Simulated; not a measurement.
# MoS2: a point defect seen from the nuclei (Ga on a Mo site), part 3 of 3

Wanted: the field gradients around Ga on a Mo site in MoS2, cell charge -1, before and after the neighbours move. The cell is a supercell built from an entry of the Crystallography Open Database (COD). Planned: a single point, then a relaxation, then r2SCAN.

DFT, PBE, plane-wave PAW, default files, scalar-relativistic, as far as a step names no other.

## 4. R2SCAN at the relaxed positions

The input, input.yaml:

```yaml
crystal:
  lattice:
    - [9.507, 0.0, 0.0]
    - [-4.7535, 8.2333035138, 0.0]
    - [0.0, 0.0, 12.324]
  atoms:
    - { symbol: Ga, position: [0.1111111111, 0.2222222222, 0.25] }
    - { symbol: Mo, position: [0.1124627346, 0.5633607414, 0.25] }
    - { symbol: Mo, position: [0.1124627346, 0.8824353265, 0.25] }
    - { symbol: Mo, position: [0.4508980068, 0.2208705988, 0.25] }
    - { symbol: Mo, position: [0.4508980068, 0.5633607414, 0.25] }
    - { symbol: Mo, position: [0.4444444444, 0.8888888889, 0.25] }
    - { symbol: Mo, position: [0.7699725919, 0.2208705988, 0.25] }
    - { symbol: Mo, position: [0.7777777778, 0.5555555556, 0.25] }
    - { symbol: Mo, position: [0.7699725919, 0.8824353265, 0.25] }
    - { symbol: Mo, position: [0.2222431802, 0.1110901531, 0.75] }
    - { symbol: Mo, position: [0.2222431802, 0.4444863604, 0.75] }
    - { symbol: Mo, position: [0.2221550924, 0.7777442129, 0.75] }
    - { symbol: Mo, position: [0.5555891205, 0.111178241, 0.75] }
    - { symbol: Mo, position: [0.555457529, 0.4443954312, 0.75] }
    - { symbol: Mo, position: [0.5555891205, 0.7777442129, 0.75] }
    - { symbol: Mo, position: [0.8888469729, 0.1110901531, 0.75] }
    - { symbol: Mo, position: [0.8889379022, 0.4443954312, 0.75] }
    - { symbol: Mo, position: [0.8889379022, 0.7778758043, 0.75] }
    - { symbol: S, position: [0.1111111111, 0.2222222222, 0.6231118866] }
    - { symbol: S, position: [0.1110999815, 0.5554949315, 0.6231041158] }
    - { symbol: S, position: [0.1110999815, 0.8889383833, 0.6231041158] }
    - { symbol: S, position: [0.4443949501, 0.2222333519, 0.6231041158] }
    - { symbol: S, position: [0.4443949501, 0.5554949315, 0.6231041158] }
    - { symbol: S, position: [0.4444444444, 0.8888888889, 0.6231828243] }
    - { symbol: S, position: [0.7778384018, 0.2222333519, 0.6231041158] }
    - { symbol: S, position: [0.7777777778, 0.5555555556, 0.6231707738] }
    - { symbol: S, position: [0.7778384018, 0.8889383833, 0.6231041158] }
    - { symbol: S, position: [0.2263399494, 0.1069933839, 0.1242984428] }
    - { symbol: S, position: [0.2263399494, 0.4526798989, 0.1242984428] }
    - { symbol: S, position: [0.2240507732, 0.7786920533, 0.1212871016] }
    - { symbol: S, position: [0.55464128, 0.1092825601, 0.1212871016] }
    - { symbol: S, position: [0.5544133967, 0.443873365, 0.1237914445] }
    - { symbol: S, position: [0.55464128, 0.7786920533, 0.1212871016] }
    - { symbol: S, position: [0.8806534344, 0.1069933839, 0.1242984428] }
    - { symbol: S, position: [0.8894599683, 0.443873365, 0.1237914445] }
    - { symbol: S, position: [0.8894599683, 0.7789199366, 0.1237914445] }
    - { symbol: S, position: [0.1111111111, 0.2222222222, 0.8768881134] }
    - { symbol: S, position: [0.1110999815, 0.5554949315, 0.8768958842] }
    - { symbol: S, position: [0.1110999815, 0.8889383833, 0.8768958842] }
    - { symbol: S, position: [0.4443949501, 0.2222333519, 0.8768958842] }
    - { symbol: S, position: [0.4443949501, 0.5554949315, 0.8768958842] }
    - { symbol: S, position: [0.4444444444, 0.8888888889, 0.8768171757] }
    - { symbol: S, position: [0.7778384018, 0.2222333519, 0.8768958842] }
    - { symbol: S, position: [0.7777777778, 0.5555555556, 0.8768292262] }
    - { symbol: S, position: [0.7778384018, 0.8889383833, 0.8768958842] }
    - { symbol: S, position: [0.2263399494, 0.1069933839, 0.3757015572] }
    - { symbol: S, position: [0.2263399494, 0.4526798989, 0.3757015572] }
    - { symbol: S, position: [0.2240507732, 0.7786920533, 0.3787128984] }
    - { symbol: S, position: [0.55464128, 0.1092825601, 0.3787128984] }
    - { symbol: S, position: [0.5544133967, 0.443873365, 0.3762085555] }
    - { symbol: S, position: [0.55464128, 0.7786920533, 0.3787128984] }
    - { symbol: S, position: [0.8806534344, 0.1069933839, 0.3757015572] }
    - { symbol: S, position: [0.8894599683, 0.443873365, 0.3762085555] }
    - { symbol: S, position: [0.8894599683, 0.7789199366, 0.3762085555] }
total_charge: -1
kpoints:
  mp_grid: { grid: [3, 3, 2] }
scf:
  occupations: { method: fermi_dirac, width: 0.01 }
hamiltonian:
  xc: r2scan
  pseudopotentials: { kind: paw }
output:
  forces: true
  stress: true
  populations: true
  efg:
    quadrupole_moments_barn: { Ga: 0.107, Mo: -0.022, S: -0.0694 }
    contact_densities: true
```

The run is started by

```
$ dft run input.yaml --threads 4 --pin off --max-ram 8192MiB --backend cpu --events-out ev --progress --plain --runs-dir out
```

Output:

```text
Warning: RAYON_NUM_THREADS=4 ignored (pool sized by the plan → 4); use --threads N
Mo: output.efg is read without spin–orbit coupling, which moves field gradients at and beside such atoms by some per cent and up to a factor of two; PAW files take it under magnetization.noncollinear and magnetization.spin_orbit
[... 2 set-up lines as earlier in the session ...]
Pseudopotential: Ga, paw, valence charge 13, recommended cutoff 500 eV (meta_gga), Ga.paw
Pseudopotential: Mo, paw, valence charge 14, recommended cutoff 500 eV (meta_gga), Mo.paw
Pseudopotential: S, paw, valence charge 6, recommended cutoff 500 eV (meta_gga), S.paw
Functional definition: r2SCAN
  parameter k0 = 0.174
  parameter k1 = 0.065
  parameter a1 = 4.9479
  exchange = r2scan_x(k0 = k0, k1 = k1, a1 = a1)
  correlation = r2scan_c
Crystal: 54 atoms, lattice volume = 964.649 Å³
Basis set: ecut = 500 eV, 24555 PW (Γ), exchange–correlation on 288×288×360 points (64 copies of the dense FFT grid, shifted against one another)
Bands: 288, of which v1, the nominal top of the filled ones, is band 234 counted from 1 (233 counted from 0)
[... 2 set-up lines as earlier in the session ...]
k-points: 6 of 18 (time reversal used)
[... 4 set-up lines as earlier in the session ...]
PAW frozen core: Ga, regenerated for the run's functional (the file was generated under x = pbe(κ = 0.804, μ = 0.2195149727645171), c = pbe(β = 0.06672455060314922))
PAW frozen core: Mo, regenerated for the run's functional (the file was generated under x = pbe(κ = 0.804, μ = 0.2195149727645171), c = pbe(β = 0.06672455060314922))
PAW frozen core: S, regenerated for the run's functional (the file was generated under x = pbe(κ = 0.804, μ = 0.2195149727645171), c = pbe(β = 0.06672455060314922))
PAW one-centre angular grid: Ga, 590 points (default); XC on 160 Gauss nodes
PAW one-centre angular grid: Mo, 590 points (default); XC on 160 Gauss nodes
PAW one-centre angular grid: S, 302 points (default); XC on 160 Gauss nodes
[... 2 set-up lines as earlier in the session ...]
Functional: x = r2scan, c = r2scan; τ floored in thin density (d = 2e-4 eV/Å³)
SCF iter   1: F=—  HF=-120885.806214 eV  |F-HF|=—  |Δ(HF+E_count)|=         —  Δρ=1.71e-2  dr2=7.26e0  dr2_τ=1.07e0  ethr=1.77e-3  ⟨swp⟩=6.8  Hψ=7452  notcnv=0
preconditioner: auto → LDOS  [insulator: Δε(μ)=0.119 eV  Ē_g=8.614 eV  σ=0.010 eV  W_gap=0.75  n_scr=224 (ndim 8)  ℏωp=21.8 eV  f_vac=0.016  D(μ)=18.49/eV (n_scr^D=108)  ε∞_Penn≈7.4  β→1.0]
SCF iter   2: F=—  HF=-120892.733507 eV  |F-HF|=—  |Δ(HF+E_count)|=    6.93e0  Δρ=4.36e-2  dr2=5.70e1  dr2_τ=2.84e0  ethr=1.55e-3  ⟨swp⟩=3.5  Hψ=3576  notcnv=0  defer=270  recentre
SCF iter   3: F=—  HF=-120886.016084 eV  |F-HF|=—  |Δ(HF+E_count)|=    6.72e0  Δρ=1.04e-2  dr2=2.63e0  dr2_τ=6.94e-2  ethr=1.55e-3  ⟨swp⟩=3.3  Hψ=3656  notcnv=0  defer=258
[... 12 lines left out ...]
SCF iter  16: F=—  HF=-120885.691502 eV  |F-HF|=—  |Δ(HF+E_count)|=   2.41e-7  Δρ=4.06e-6  dr2=3.98e-7  dr2_τ=1.70e-8  ethr=2.17e-10  ⟨swp⟩=2.0  Hψ=2220  notcnv=0  defer=261
SCF iter  17: F=—  HF=-120885.691502 eV  |F-HF|=—  |Δ(HF+E_count)|=   3.09e-8  Δρ=2.67e-6  dr2=1.42e-7  dr2_τ=1.27e-8  ethr=8.50e-11  ⟨swp⟩=2.0  Hψ=2207  notcnv=0  defer=261
SCF iter  18: F=-120885.691502 eV  HF=-120885.691502 eV  |F-HF|=1.34e-8  |Δ(HF+E_count)|=   1.08e-8  Δρ=1.37e-6  dr2=3.46e-8  dr2_τ=5.39e-10  ethr=2.14e-11  ⟨swp⟩=9.3  Hψ=7432  notcnv=0
SCF 1 converged in 18 iterations: F = -120885.691502 eV  dr2 = 3.46e-8
SCF converged after 18 iterations
Free energy (F): -120885.691502 eV
Harris-Foulkes:  -120885.691502 eV  (|F-HF|=1.34e-8)
Internal energy: -120885.685274 eV  (E = F + TS)
E sigma→0 (E₀):  -120885.688388 eV
Entropy (-TS):   -0.006228 eV (-0.115 meV/atom)
Fermi energy:    10.810879 eV
--- Per-component energies (eV) ---
[... 17 lines left out ...]
--- Forces (eV/Å), atoms counted from 1 ---
  atom   1  Ga     0.00000000     0.00000000     0.00000000
  atom   2  Mo     0.00875602     0.06135381     0.00000000
  atom   3  Mo     0.05751197    -0.02309397     0.00000000
  atom   4  Mo     0.04875595    -0.03825984     0.00000000
  atom   5  Mo    -0.00875602     0.06135381     0.00000000
  atom   6  Mo     0.00000000    -0.00000000     0.00000000
[... 48 lines left out ...]
  max |Σ_I F_I| component: 2.78e-16 eV/Å
--- Stress (GPa, compression-positive) ---
        2.680220       0.000000       0.000000
        0.000000       2.680220       0.000000
        0.000000       0.000000       0.186100
  P = ⅓ Tr σ = 1.8488 GPa (18.488 kbar)
--- PAW observables at the nuclei: V_zz in 10²¹ V/m², potentials from the cell's mean, atoms counted from 1 ---
  atom   1  Ga V_zz =    -3.578869   η = 0.0000   by run symmetry: allowed   C_q = -9.2594 MHz
            electrostatic potential = -4134.055835 V   contact ρ = 187232.144741 e/Å³
  atom   2  Mo V_zz =   -10.158686   η = 0.4040   by run symmetry: allowed   C_q = +5.4040 MHz
            electrostatic potential = -6350.458641 V   contact ρ = 594831.552313 e/Å³
  atom   3  Mo V_zz =   -10.158686   η = 0.4040   by run symmetry: allowed   C_q = +5.4040 MHz
            electrostatic potential = -6350.458641 V   contact ρ = 594831.552319 e/Å³
  atom   4  Mo V_zz =   -10.158686   η = 0.4040   by run symmetry: allowed   C_q = +5.4040 MHz
            electrostatic potential = -6350.458641 V   contact ρ = 594831.552317 e/Å³
  atom   5  Mo V_zz =   -10.158686   η = 0.4040   by run symmetry: allowed   C_q = +5.4040 MHz
            electrostatic potential = -6350.458641 V   contact ρ = 594831.552313 e/Å³
  atom   6  Mo V_zz =    -6.191045   η = 0.0000   by run symmetry: allowed   C_q = +3.2934 MHz
            electrostatic potential = -6350.389651 V   contact ρ = 594830.303673 e/Å³
  atom   7  Mo V_zz =   -10.158686   η = 0.4040   by run symmetry: allowed   C_q = +5.4040 MHz
            electrostatic potential = -6350.458641 V   contact ρ = 594831.552317 e/Å³
  atom   8  Mo V_zz =    -8.114355   η = 0.0000   by run symmetry: allowed   C_q = +4.3165 MHz
            electrostatic potential = -6350.347549 V   contact ρ = 594830.578417 e/Å³
  atom   9  Mo V_zz =   -10.158686   η = 0.4040   by run symmetry: allowed   C_q = +5.4040 MHz
            electrostatic potential = -6350.458641 V   contact ρ = 594831.552319 e/Å³
  atom  10  Mo V_zz =    -7.752888   η = 0.0036   by run symmetry: allowed   C_q = +4.1242 MHz
            electrostatic potential = -6349.979310 V   contact ρ = 594830.685223 e/Å³
  atom  11  Mo V_zz =    -7.752888   η = 0.0036   by run symmetry: allowed   C_q = +4.1242 MHz
            electrostatic potential = -6349.979310 V   contact ρ = 594830.685223 e/Å³
  atom  12  Mo V_zz =    -7.675300   η = 0.0036   by run symmetry: allowed   C_q = +4.0829 MHz
            electrostatic potential = -6349.980446 V   contact ρ = 594830.639383 e/Å³
  atom  13  Mo V_zz =    -7.675300   η = 0.0036   by run symmetry: allowed   C_q = +4.0829 MHz
            electrostatic potential = -6349.980446 V   contact ρ = 594830.639381 e/Å³
  atom  14  Mo V_zz =    -7.732237   η = 0.0149   by run symmetry: allowed   C_q = +4.1132 MHz
            electrostatic potential = -6349.984249 V   contact ρ = 594830.618295 e/Å³
  atom  15  Mo V_zz =    -7.675300   η = 0.0036   by run symmetry: allowed   C_q = +4.0829 MHz
            electrostatic potential = -6349.980446 V   contact ρ = 594830.639383 e/Å³
  atom  16  Mo V_zz =    -7.752888   η = 0.0036   by run symmetry: allowed   C_q = +4.1242 MHz
            electrostatic potential = -6349.979310 V   contact ρ = 594830.685223 e/Å³
  atom  17  Mo V_zz =    -7.732237   η = 0.0149   by run symmetry: allowed   C_q = +4.1132 MHz
            electrostatic potential = -6349.984249 V   contact ρ = 594830.618295 e/Å³
  atom  18  Mo V_zz =    -7.732237   η = 0.0149   by run symmetry: allowed   C_q = +4.1132 MHz
            electrostatic potential = -6349.984249 V   contact ρ = 594830.618290 e/Å³
  atom  19  S  V_zz =    -5.479482   η = 0.0000   by run symmetry: allowed   C_q = +9.1950 MHz
            electrostatic potential = -1635.910874 V   contact ρ = 19741.944710 e/Å³
  atom  20  S  V_zz =    -5.367859   η = 0.0024   by run symmetry: allowed   C_q = +9.0077 MHz
            electrostatic potential = -1635.897751 V   contact ρ = 19741.878147 e/Å³
  atom  21  S  V_zz =    -5.367859   η = 0.0024   by run symmetry: allowed   C_q = +9.0077 MHz
            electrostatic potential = -1635.897751 V   contact ρ = 19741.878147 e/Å³
  atom  22  S  V_zz =    -5.367859   η = 0.0024   by run symmetry: allowed   C_q = +9.0077 MHz
            electrostatic potential = -1635.897751 V   contact ρ = 19741.878147 e/Å³
  atom  23  S  V_zz =    -5.367859   η = 0.0024   by run symmetry: allowed   C_q = +9.0077 MHz
            electrostatic potential = -1635.897751 V   contact ρ = 19741.878147 e/Å³
  atom  24  S  V_zz =    -5.333076   η = 0.0000   by run symmetry: allowed   C_q = +8.9494 MHz
            electrostatic potential = -1635.892439 V   contact ρ = 19741.781114 e/Å³
  atom  25  S  V_zz =    -5.367859   η = 0.0024   by run symmetry: allowed   C_q = +9.0077 MHz
            electrostatic potential = -1635.897751 V   contact ρ = 19741.878147 e/Å³
  atom  26  S  V_zz =    -5.380354   η = 0.0000   by run symmetry: allowed   C_q = +9.0287 MHz
            electrostatic potential = -1635.895558 V   contact ρ = 19741.730731 e/Å³
  atom  27  S  V_zz =    -5.367859   η = 0.0024   by run symmetry: allowed   C_q = +9.0077 MHz
            electrostatic potential = -1635.897751 V   contact ρ = 19741.878147 e/Å³
  atom  28  S  V_zz =    -5.400797   η = 0.5575   by run symmetry: allowed   C_q = +9.0630 MHz
            electrostatic potential = -1636.829416 V   contact ρ = 19741.336096 e/Å³
  atom  29  S  V_zz =    -5.400797   η = 0.5575   by run symmetry: allowed   C_q = +9.0630 MHz
            electrostatic potential = -1636.829416 V   contact ρ = 19741.336096 e/Å³
  atom  30  S  V_zz =    -4.614795   η = 0.2420   by run symmetry: allowed   C_q = +7.7440 MHz
            electrostatic potential = -1636.267373 V   contact ρ = 19741.581214 e/Å³
  atom  31  S  V_zz =    -4.614795   η = 0.2420   by run symmetry: allowed   C_q = +7.7440 MHz
            electrostatic potential = -1636.267373 V   contact ρ = 19741.581214 e/Å³
  atom  32  S  V_zz =    -5.526950   η = 0.0024   by run symmetry: allowed   C_q = +9.2747 MHz
            electrostatic potential = -1636.235543 V   contact ρ = 19741.296179 e/Å³
  atom  33  S  V_zz =    -4.614795   η = 0.2420   by run symmetry: allowed   C_q = +7.7440 MHz
            electrostatic potential = -1636.267373 V   contact ρ = 19741.581214 e/Å³
  atom  34  S  V_zz =    -5.400797   η = 0.5575   by run symmetry: allowed   C_q = +9.0630 MHz
            electrostatic potential = -1636.829416 V   contact ρ = 19741.336096 e/Å³
  atom  35  S  V_zz =    -5.526950   η = 0.0024   by run symmetry: allowed   C_q = +9.2747 MHz
            electrostatic potential = -1636.235543 V   contact ρ = 19741.296179 e/Å³
  atom  36  S  V_zz =    -5.526950   η = 0.0024   by run symmetry: allowed   C_q = +9.2747 MHz
            electrostatic potential = -1636.235543 V   contact ρ = 19741.296179 e/Å³
  atom  37  S  V_zz =    -5.479482   η = 0.0000   by run symmetry: allowed   C_q = +9.1950 MHz
            electrostatic potential = -1635.910874 V   contact ρ = 19741.944710 e/Å³
  atom  38  S  V_zz =    -5.367859   η = 0.0024   by run symmetry: allowed   C_q = +9.0077 MHz
            electrostatic potential = -1635.897751 V   contact ρ = 19741.878147 e/Å³
  atom  39  S  V_zz =    -5.367859   η = 0.0024   by run symmetry: allowed   C_q = +9.0077 MHz
            electrostatic potential = -1635.897751 V   contact ρ = 19741.878147 e/Å³
  atom  40  S  V_zz =    -5.367859   η = 0.0024   by run symmetry: allowed   C_q = +9.0077 MHz
            electrostatic potential = -1635.897751 V   contact ρ = 19741.878147 e/Å³
  atom  41  S  V_zz =    -5.367859   η = 0.0024   by run symmetry: allowed   C_q = +9.0077 MHz
            electrostatic potential = -1635.897751 V   contact ρ = 19741.878147 e/Å³
  atom  42  S  V_zz =    -5.333076   η = 0.0000   by run symmetry: allowed   C_q = +8.9494 MHz
            electrostatic potential = -1635.892439 V   contact ρ = 19741.781114 e/Å³
  atom  43  S  V_zz =    -5.367859   η = 0.0024   by run symmetry: allowed   C_q = +9.0077 MHz
            electrostatic potential = -1635.897751 V   contact ρ = 19741.878147 e/Å³
  atom  44  S  V_zz =    -5.380354   η = 0.0000   by run symmetry: allowed   C_q = +9.0287 MHz
            electrostatic potential = -1635.895558 V   contact ρ = 19741.730731 e/Å³
  atom  45  S  V_zz =    -5.367859   η = 0.0024   by run symmetry: allowed   C_q = +9.0077 MHz
            electrostatic potential = -1635.897751 V   contact ρ = 19741.878147 e/Å³
  atom  46  S  V_zz =    -5.400797   η = 0.5575   by run symmetry: allowed   C_q = +9.0630 MHz
            electrostatic potential = -1636.829416 V   contact ρ = 19741.336096 e/Å³
  atom  47  S  V_zz =    -5.400797   η = 0.5575   by run symmetry: allowed   C_q = +9.0630 MHz
            electrostatic potential = -1636.829416 V   contact ρ = 19741.336096 e/Å³
  atom  48  S  V_zz =    -4.614795   η = 0.2420   by run symmetry: allowed   C_q = +7.7440 MHz
            electrostatic potential = -1636.267373 V   contact ρ = 19741.581214 e/Å³
  atom  49  S  V_zz =    -4.614795   η = 0.2420   by run symmetry: allowed   C_q = +7.7440 MHz
            electrostatic potential = -1636.267373 V   contact ρ = 19741.581214 e/Å³
  atom  50  S  V_zz =    -5.526950   η = 0.0024   by run symmetry: allowed   C_q = +9.2747 MHz
            electrostatic potential = -1636.235543 V   contact ρ = 19741.296179 e/Å³
  atom  51  S  V_zz =    -4.614795   η = 0.2420   by run symmetry: allowed   C_q = +7.7440 MHz
            electrostatic potential = -1636.267373 V   contact ρ = 19741.581214 e/Å³
  atom  52  S  V_zz =    -5.400797   η = 0.5575   by run symmetry: allowed   C_q = +9.0630 MHz
            electrostatic potential = -1636.829416 V   contact ρ = 19741.336096 e/Å³
  atom  53  S  V_zz =    -5.526950   η = 0.0024   by run symmetry: allowed   C_q = +9.2747 MHz
            electrostatic potential = -1636.235543 V   contact ρ = 19741.296179 e/Å³
  atom  54  S  V_zz =    -5.526950   η = 0.0024   by run symmetry: allowed   C_q = +9.2747 MHz
            electrostatic potential = -1636.235543 V   contact ρ = 19741.296179 e/Å³
--- Band table (eV; the first three rows and the last of 6) ---
[... 4 lines left out ...]
--- Löwdin populations: 54 sites ---
  site symbol       q [e]
[... 54 lines left out ...]
  spilling = 0.007714 (of n_electrons = 468.000000)
```

Run time: 4.7 min. Hardware: 4 threads of Intel Xeon Platinum 8259CL at 2.50GHz (Skylake/Cascade Lake), shared host; peak memory 6.4 GiB.

At the end: no gap over 0.1 eV on the mesh, largest force 0.208 eV/Å, pressure 1.8 GPa.

Against step 3 (V_zz in 10²¹ V/m²; 10 of 14 rows, with the four largest changes of size):

```csv
site,atoms,"V_zz, PBE relaxed","V_zz, r2SCAN","η, PBE relaxed","η, r2SCAN"
Ga,1,-3.51,-3.58,0.00,0.00
S28,"28, 29, 34, …",-5.31,-5.40,0.52,0.56
Mo2,"2, 3, 4, …",-9.78,-10.16,0.46,0.40
S32,"32, 35, 36, …",-5.48,-5.53,0.01,0.00
S19,"19, 37",-5.40,-5.48,0.00,0.00
S30,"30, 31, 33, …",-4.57,-4.61,0.25,0.24
Mo8,8,-7.95,-8.11,0.00,0.00
Mo6,6,-6.07,-6.19,0.00,0.00
S20,"20, 21, 22, …",-5.28,-5.37,0.00,0.00
S24,"24, 42",-5.24,-5.33,0.00,0.00
```

The sizes of the gradients above 0.15 moved by 1.6 % in the median, 4 % at the site that moves most (small gradients counted from 0.15; Mo2, -9.78 to -10.16). The cutoff follows the datasets, from 420 to 500 eV.

## 5. Simulated spectra, from step 3

³³S (I = 3/2, Q = -69.40 mb) at 35.2 T, Larmor frequency 115.2 MHz. Second-order quadrupolar shifts of the central transition; chemical shifts are not computed, so all sites share one zero.

```csv
site,count,C_Q (MHz),η,ν_Q (MHz),δ_QIS (ppm)
S28,6,8.91,0.52,4.45,-163.1
S32,6,9.20,0.01,4.60,-159.6
S19,2,9.06,0.00,4.53,-154.7
S30,6,7.68,0.25,3.84,-113.4
S20,12,8.85,0.00,4.43,-147.7
S24,2,8.79,0.00,4.40,-145.7
```

³³S central transition, static powder:

(kHz, intensity): (-92.5, 1), (-81.5, 7), (-70.6, 8), (-59.7, 77), (-48.8, 100), (-37.8, 83), (-26.9, 81), (-16.0, 69), (-5.0, 65), (5.9, 56), (16.8, 76), (27.7, 92), (38.7, 18), (49.6, 0)

## 6. Outcome

This closing draws on all 3 parts.

| quantity | value |
| --- | --- |
| state (step 3) | no gap over 0.1 eV on the mesh, largest force 0.025 eV/Å, pressure 3.1 GPa |
| V_zz by site, step 3 (10²¹ V/m²) | Ga -3.51, S28 -5.31, Mo2 -9.78, S32 -5.48, S19 -5.40, S30 -4.57, Mo8 -7.95, Mo6 -6.07, … |
| largest C_Q in size, step 3 | 9.20 MHz, ³³S at S32 |
| step 3 (ions relaxed) against step 2 | 1.2 % in the median, 21 % at the site that moves most (small gradients counted from 0.15; S28, -4.40 to -5.31) |
| step 4 (r2SCAN) against step 3 | 1.6 % in the median, 4 % at the site that moves most (small gradients counted from 0.15; Mo2, -9.78 to -10.16) |

**Reading.** Site Mo2 (6 S at 2.38–2.41 Å) carries the largest gradient. The runs allow no spin. The relaxation kept the symmetry P-6m2, so a distorted place of lower energy may have been missed. With states at the Fermi level, this mesh doesn't settle the gradients near the defect. Moves of at most 0.07 Å on relaxation changed gradients by up to 21 % at the worst site (1.2 % in the median) (gradients over 0.15 counted), so small moves matter. Between PBE relaxed and r2SCAN the gradients differ by up to 4 %. At 35.2 T the ³³S line of the largest coupling listed spans about 39 kHz under magic-angle spinning and 96 kHz static, from the quadrupolar part alone (no shift anisotropy). The run isn't spin-polarised, and a state with spin may lie lower. The defect repeats with the cell of 54 atoms, so it feels its images: sites between two images don't show the values beside a lone defect, and zeros or small values of η there can come from the images' arrangement. Mo and S carry a gradient in the pure host already, so the values there aren't the defect's effect alone. The relaxation keeps the site symmetry -6m2 of the start, so the impurity can't leave its site; a distortion that would localise the carrier isn't explored. A uniform background compensates the cell's charge. The defect cell has no gap above 0.1 eV on its mesh, so the values hang on the smearing and the k-mesh. The program warns that gradients near heavy atoms lack spin–orbit coupling.
